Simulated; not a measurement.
**AlGaN$_{2}$: Ga vacancy**

Computed with an electronic-structure code, DFT PBE, scalar-relativistic, plane waves, PAW. Settings: 420 eV cutoff, 2×2×2 k-mesh, shifted by half a step, Gaussian smearing of 0.01 eV, collinear spin.

Host crystal, relaxed:

```yaml
crystal:
  lattice:
    - [3.17224, 0.00000, 0.00000]
    - [-1.58612, 2.74724, 0.00000]
    - [0.00000, 0.00000, 5.14269]
  atoms:
    - { symbol: Al, position: [0.00000, 0.00000, 0.99930] }
    - { symbol: Ga, position: [0.66667, 0.33333, 0.49727] }
    - { symbol: N, position: [0.66667, 0.33333, 0.11166] }
    - { symbol: N, position: [0.00000, 0.00000, 0.62817] }
```

Supercell of 36 atoms, rows in host cell vectors: -1 -2 -1; -1 1 -1; 2 1 -1. Atoms relax at the host's cell, keeping the symmetry that the supercell leaves at the site. The cell is small, so energies carry finite-size errors of tenths of an eV. The host's Kohn–Sham gap is 2.69 eV. Atoms are taken from and returned to the elements' standard states. Charged cells are corrected for image charges with the computed static dielectric tensor (mean 9.7) and aligned with the host's potential at far atoms (alignment terms reach 1.57 eV; the program doubts the alignment in some charges, where it is up to 1.57 eV). No band-filling term is added, and the Fermi level counts from the host's valence band top.

Starting moments were lost in some runs.

Defect: Ga vacancy set at (0.667, 0.333, 0.497) of the host cell. Before relaxation its nearest neighbours are 3 N at 1.95 Å, 1 N at 1.98 Å.

```json
{"charge": "0", "E_f at the valence band top (eV)": "7.13", "over the neutral state (eV)": "0.00", "moment (μB)": "3.00", "largest move (Å)": "0.20", "atoms near the site": "3 N at 2.10 Å, 1 N at 2.18 Å"}
{"charge": "-1", "E_f at the valence band top (eV)": "7.69", "over the neutral state (eV)": "0.56", "moment (μB)": "2.00", "largest move (Å)": "0.20", "atoms near the site": "3 N at 2.10 Å, 1 N at 2.18 Å"}
{"charge": "-2", "E_f at the valence band top (eV)": "9.17", "over the neutral state (eV)": "2.05", "moment (μB)": "1.00", "largest move (Å)": "0.22", "atoms near the site": "3 N at 2.10 Å, 1 N at 2.20 Å"}
{"charge": "-3", "E_f at the valence band top (eV)": "11.24", "over the neutral state (eV)": "4.11", "moment (μB)": "0.00", "largest move (Å)": "0.26", "atoms near the site": "3 N at 2.08 Å, 1 N at 2.23 Å"}
```

Among the charges computed the stable one is 0 at the valence band top, changing to -1 at 0.56 eV, changing to -2 at 1.48 eV, changing to -3 at 2.06 eV. In charge -2 the cell has partly filled bands: a level of the defect may be part filled, the carrier may sit in the host's bands, or levels may cross between the k points, so transitions that involve it are doubtful. Without the alignment that the program doubts, the level (0/-1) would lie at -0.12 eV, outside the gap, so these runs don't decide whether the defect changes charge there.

Timing: 8 of the runs behind this took 1.9 to 82 s of wall time each (median 45 s), on 1 to 4 threads of Arm Neoverse V1 (where recorded). Of these: PBE single point (36 atoms), 8.2 s on 4 threads; PBE relaxation (4 runs, 35 atoms), 63 to 82 s each on 4 threads. Launch command of the longest: `dft run input.yaml --threads 4 --pin off --max-ram 6144MiB --backend cpu --events-out ev --progress --plain --runs-dir out`. This isn't a like-for-like benchmark. Some machines were shared, so the times are rough. The program was a development build.
